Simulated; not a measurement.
## InGaP₂ (R3m), random displacements

The calculation used an electronic-structure code, DFT PBEsol, scalar-relativistic, plane waves, PAW. Cutoff 420 eV, Γ-centred 12×12×12 k-points, Gaussian smearing of 0.05 eV. No spin polarisation. Energies are free energies at this smearing, counted from the undisturbed cell; pressure is positive in compression.

Zero of the scan (as given, not relaxed at this level, and it needn't be the usual structure):

```
CELL_PARAMETERS angstrom
2.02737 1.17050 6.63434
-2.02737 1.17050 6.63434
0.00000 -2.34101 6.63434
ATOMIC_POSITIONS crystal
In 0.50025 0.50025 0.50025
Ga 0.00022 0.00022 0.00022
P 0.11958 0.11958 0.11958
P 0.62996 0.62996 0.62996
```

After a displacement of all atoms with no net shift, the run gives ΔE = 25.5 meV/atom; stress (xx, yy, zz, yz, xz, xy; compression positive) (-2.93, -2.46, -2.33, 0.09, 0.41, -0.55) GPa; gap on the mesh 0.20 eV.

| atom | Fx (eV/Å) | Fy | Fz |
| --- | --- | --- | --- |
| In1 | -0.075 | 0.251 | -0.755 |
| Ga2 | 0.884 | -0.049 | 0.697 |
| P3 | 0.079 | -0.324 | 0.017 |
| P4 | -0.888 | 0.122 | 0.041 |

Which displacements (Å, in the unstrained cell) and strain were applied?

```tsv
atom	ux	uy	uz
In1	0.01	0.01	0.06
Ga2	-0.07	-0.03	-0.06
P3	0.00	0.05	-0.01
P4	0.06	-0.03	0.00
```
The cell is not strained.

Cost: 1 run of about 1.8 core-minutes, on Intel Xeon 6975P-C (Granite Rapids) (shared hosts).